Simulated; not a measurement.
# Sensitivity of the gradients in Na₃PaF₈ to the input

Cell: a refined structure from the COD, atoms as given.

```cif
data_Na3PaF8
_symmetry_space_group_name_H-M 'I4/mmm'
_symmetry_Int_Tables_number 139
_cell_length_a 5.4415
_cell_length_b 5.4415
_cell_length_c 10.8482
_cell_angle_alpha 90.000
_cell_angle_beta 90.000
_cell_angle_gamma 90.000
loop_
_atom_site_label
_atom_site_type_symbol
_atom_site_symmetry_multiplicity
_atom_site_Wyckoff_symbol
_atom_site_fract_x
_atom_site_fract_y
_atom_site_fract_z
Na1 Na 4 d 0.5000 0.0000 0.2500
Na3 Na 2 b 0.0000 0.0000 0.5000
Pa Pa 2 a 0.0000 0.0000 0.0000
F F 16 m 0.2333 0.2333 0.1169
```

One atom of each set is listed; the run and its k-mesh use a cell of 12 atoms with edges of 6.65, 6.65, 6.65 Å.

Reference run. Level of theory: DFT, PBE, plane waves and PAW, scalar-relativistic, 420 eV cutoff, Γ-centred 5×5×5 k-points, Fermi–Dirac smearing 0.02 eV.

(1) The input is changed as follows: `total_charge`: not typed → 1; `kpoints.mp_grid.grid`: [5, 5, 5] → [2, 2, 2]. What happens to V_zz (10²¹ V/m²) and η?

Results:

(1) 

```csv
site,V_zz reference,η reference,V_zz changed,η changed
Na1,-0.11,0.00,-0.049,0.00
Na3,0.26,0.00,0.15,0.00
Pa,0.35,0.00,-1.93,0.00
F,4.39,0.01,-1.43,0.64
```

The largest change of V_zz along a kept axis is on Pa, from 0.35 to -1.93. V_zz changes sign on Pa (same axis). On F the largest principal value lies along another axis in the second run, so the two V_zz can't be compared directly. The changed cell holds a charge of +1 on a uniform background, so it isn't the neutral crystal. It has an odd number of electrons and no spin polarisation, so the extra carrier is shared by both spins and spread out, where a real one carries spin and can localise. The gap no longer holds the Fermi energy in the changed run, so its gradients also hang on the k-mesh and the smearing. SCF iterations: 6 and 7. In the changed run the k-mesh is coarser than the standard one, so its values aren't converged ones.

On the reference run: The largest force is 0.3 eV/Å, so the atoms aren't at the calculated equilibrium and relaxing them would move these values. Spin–orbit coupling is left out, which shifts gradients on Pa by tens of per cent.

Run times: of two timed runs behind this (inputs of 12 atoms), the shorter needed 4.1 s of wall time and the longer 7.9 s, on one thread of Intel Xeon 6975P-C (Granite Rapids). Launch command: `dft run input.yaml --threads 1 --pin off --max-ram 3072MiB --backend cpu --events-out ev --progress --plain --runs-dir out`. The hosts were shared with other jobs. The program was a development build.
